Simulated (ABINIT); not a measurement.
## CuO in ABINIT: convergence with cutoff

CuO:

```
Cu O
1.0
     2.30558   -1.72961    0.07281
     2.31576    1.74354    0.04815
    -0.70809   -0.03897    5.12907
Cu O
2 2
Direct
  0.01984 0.47777 0.06478
  0.45094 0.15716 0.46898
  0.58068 0.28883 0.26198
  0.43895 0.57209 0.69588
```

The cell isn't the ideal one: all atoms moved at random.

- Program: ABINIT 10.8.3 (patched build)
- Task: single point
- Functional: BLYP
- Potentials or basis: SG15 NC PBE v1.2
- Cutoff: 463 eV
- k mesh: 6 × 6 × 3
- Occupations: gaussian, width 0.05 eV
- Spin: no spin polarisation

These are the settings of the first run; the series varies cutoff, with any setting tied to it.

Hardware: 4 MPI ranks on Arm Neoverse V2, with other jobs on the host.

```csv
cutoff,"energy less the tightest run, at zero smearing (meV/atom)",largest force (eV/Å),SCF cycles,CPU time (s)
17 Ha,45658.96,44.594,15,69
21 Ha,16307.01,40.411,14,90
25 Ha,4864.81,40.857,16,130
29.5 Ha,927.95,42.043,16,170
35.5 Ha,52.65,41.958,15,200
42 Ha,5.57,41.954,16,280
48.5 Ha,3.31,41.947,16,350
56.5 Ha,1.16,41.943,17,520
67 Ha,0.00,41.945,17,680
```

Against the tightest run, the largest force stays within 0.005 eV/Å from 48.5 Ha on. Not settled before the last step: the energy (to 1 meV/atom). The tightest run that finished is the yardstick and may itself not be fully converged.

Caveat, for the tightest run too: the k mesh is coarse (spacing up to 0.41 Å⁻¹), so the values aren't converged; the cell as given lies far from equilibrium; the potentials were made for another functional, which shifts forces and pressure; the run has no spin polarisation.
